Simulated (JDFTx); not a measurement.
The system is BaLiF3.

```xyz
5
Lattice="3.9886 0.0000 0.0000 0.0000 3.9886 0.0000 0.0000 0.0000 3.9886" Properties=species:S:1:pos:R:3 pbc="T T T"
Ba    0.0000    0.0000    0.0000
F     1.9943    0.0000    1.9943
F     1.9943    1.9943    0.0000
F     0.0000    1.9943    1.9943
Li    1.9943    1.9943    1.9943
```

The cell comes from a database or a generator and needn't be the stable form of this composition.

| Item | Value |
| --- | --- |
| Program | JDFTx 1.7.0 (patched build) |
| Task | relaxation of cell and atoms |
| Functional | LDA |
| Potentials or basis | PseudoDojo-SR-LDA-0.4.1-standard with smoothed tails |
| Cutoff | 1143 eV |
| Density cutoff | 9143 eV |
| k mesh | 7 × 7 × 7 |
| Occupations | fermi-dirac, width 0.05 eV |
| Spin | no spin polarisation |

At the start: pressure -5.7 GPa; volume 12.69 Å³/atom.

Question: Where does the relaxation end?

Answer: Over 6 steps the energy falls by 17.1 meV/atom and the volume is 11.80 Å³/atom (-7.1 %); space group Pm-3m (No. 221, to 0.05 Å).

Step by step:
```tsv
step	energy change (eV)	largest force (eV/Å)	pressure (GPa)	volume (Å³)
1	0.0000	0.0000	-5.72	63.45
2	-0.0274	0.0000	-4.83	62.62
3	-0.0850	0.0000	0.55	58.64
4	-0.0856	0.0000	-0.02	58.99
5	-0.0856	0.0000	0.00	58.98
6	-0.0856	0.0000	0.00	58.98
```

Final structure:
```yaml
crystal:
  lattice:
    - [3.89252, 0.00000, 0.00000]
    - [0.00000, 3.89252, 0.00000]
    - [0.00000, 0.00000, 3.89252]
  atoms:
    - { symbol: Ba, position: [0.00000, 0.00000, 0.00000] }
    - { symbol: F, position: [0.50000, 0.00000, 0.50000] }
    - { symbol: F, position: [0.50000, 0.50000, 0.00000] }
    - { symbol: F, position: [0.00000, 0.50000, 0.50000] }
    - { symbol: Li, position: [0.50000, 0.50000, 0.50000] }
```

Caveat: this release of the barium file is off; the plane waves are those of the starting cell, so after so large a change of volume the result is rough.

Run time: the LDA cell relaxation behind this (5 atoms in its input) took 4.3 min on 2 threads of Arm Neoverse V1. The command was `jdftx -c 2 -i BaLiF3.in -o BaLiF3.out`. The host was shared with other jobs, which can slow a run.
